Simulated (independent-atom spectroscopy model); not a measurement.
**Microprobe k-ratios of Tl₃BS₃**

Material: Tl₃BS₃, density 6.84 g/cm³ (from a cell in the Crystallography Open Database). k-ratios are calculated against notional pure-element standards by Monte Carlo with 8000 tracks; absorption is included, secondary fluorescence is not, and H to Be give no line. Absorption of lines under 1 keV comes from tables that are poor there, so their k-ratios are uncertain by tens of per cent; lines near an edge of the matrix are ill-defined too.

Input settings:

```yaml
task: "epma"
elements: ["Tl", "B", "S"]
counts: [3, 1, 3]
density: 6.84   # g/cm^3
beam_energy: 15.0   # keV
take_off_angle: 40   # deg
```

Beam 15 keV at normal incidence, take-off angle 40°.

| line | mass share (%) | k-ratio | k / mass fraction | escaping fraction | mean depth (nm) |
| --- | --- | --- | --- | --- | --- |
| Tl Mα | 85.1 | 0.810 | 0.95 | 0.80 | 260 |
| B Kα | 1.5 | 0.00831 | 0.55 | 0.11 | 310 |
| S Kα | 13.4 | 0.154 | 1.15 | 0.81 | 260 |

Run: 0.65 s of CPU time on 1 thread of Intel(R) Xeon(R) Processor @ 2.60GHz (shared host), peak memory 0.87 GiB. The time includes the standards where they had not yet been cached.
